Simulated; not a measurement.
Below is a relaxed structure of ZrSnTe. It was relaxed at this level from a Materials Project cell.

Theory: DFT PBE, scalar-relativistic, plane waves, PAW. Cutoff 420 eV, Γ-centred mesh, Gaussian smearing, no spin polarisation.

```yaml
crystal:
  lattice:
    - [4.10387, 0.00000, 0.00000]
    - [0.00000, 4.10387, 0.00000]
    - [0.00000, 0.00000, 8.80012]
  atoms:
    - { symbol: Zr, position: [0.50000, 0.00000, 0.26431] }
    - { symbol: Zr, position: [0.00000, 0.50000, 0.73569] }
    - { symbol: Sn, position: [0.00000, 0.00000, 0.00000] }
    - { symbol: Sn, position: [0.50000, 0.50000, 0.00000] }
    - { symbol: Te, position: [0.50000, 0.00000, 0.61896] }
    - { symbol: Te, position: [0.00000, 0.50000, 0.38104] }
```

Formation energies are uncorrected and refer to the elements' standard structures at the same level. The references include grey tin.

Question: Find its symmetry and describe it.

Answer: P4/nmm (No. 129). Conventional cell: a = 4.104 Å, c = 8.800 Å. Zr is surrounded by 5 Te at 3.08–3.12 Å and 4 Sn at 3.10 Å; Sn has 4 Sn at 2.90 Å and 4 Zr at 3.10 Å; Te has 5 Zr at 3.08–3.12 Å.

Question: What is its formation energy per atom?

Answer: −0.68 eV/atom. A negative formation energy is needed for stability but isn't enough: competing phases decide.

Question: Is it a metal?

Answer: There is no gap on the 10×10×4 mesh, but valence and conduction bands overlap by only 0.12 eV, so at this level it is a semimetal.

The last run used a 10×10×4 mesh (in the run's order of axes) for its 6-atom cell and Gaussian smearing of 0.10 eV. These runs have no spin–orbit coupling, which can matter for Te. The zero gap may come from the functional, which often closes small gaps, or the cell may be a true semimetal. The reference form of Te is held partly by dispersion forces, which this level lacks. A structure relaxed within its symmetry needn't be a true minimum.

Wall-clock times with 6 atoms in the input, where recorded: PBE single point, 6.5 s; PBE cell relaxation (2 runs), 77 s to 2.5 min each. They ran on one thread of Arm Neoverse V1. Launch command: `dft run input.yaml --threads 1 --pin off --max-ram 2560MiB --backend cpu --events-out ev --progress --plain --runs-dir out`. This isn't a like-for-like benchmark. The hosts were shared, so the times are rough. The program was a development build.
